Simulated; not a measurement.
## SnS: the effect of functional

SnS:

```xyz
2
Lattice="0.0000 2.9000 2.9000 2.9000 0.0000 2.9000 2.9000 2.9000 0.0000" Properties=species:S:1:pos:R:3 pbc="T T T"
Sn    2.9000    2.9000    2.9000
S     0.0000    0.0000    0.0000
```

Measurements of this composition are mostly on another form, of space group No. 62.

Alike in all runs:

- Program: an electronic-structure code
- Task: single point
- Potentials or basis: all-electron PAW datasets made for the crystal
- k mesh: 4 × 4 × 4
- Occupations: fermi-dirac, width 0.05 eV
- Spin: no spin polarisation

Question: One run gave: gap on the mesh 0.54 eV; pressure -1.6 GPa. Which functional did it use?
A. PBE
B. HSE06
C. PBE0

Answer: B.

```csv
functional,cutoff,gap on the mesh (eV),pressure (GPa)
PBE,260 eV (chosen from the basis error),0.61,-0.3
HSE06,290 eV (chosen from the basis error),0.54,-1.6
PBE0,290 eV (chosen from the basis error),0.97,-1.6
```

Caveats: all runs use coarse meshes; spin-orbit coupling is left out, which moves the levels of the heavy elements.

A k mesh can miss the band edges.

Wall time of the runs with 2 atoms in the input: PBE single point, 1.8 s; PBE0 single point, 24 s; HSE06 single point, 25 s. They ran on one thread of Arm Neoverse V2. This isn't a like-for-like benchmark. The hosts were shared, so the times are rough. The program was a development build.
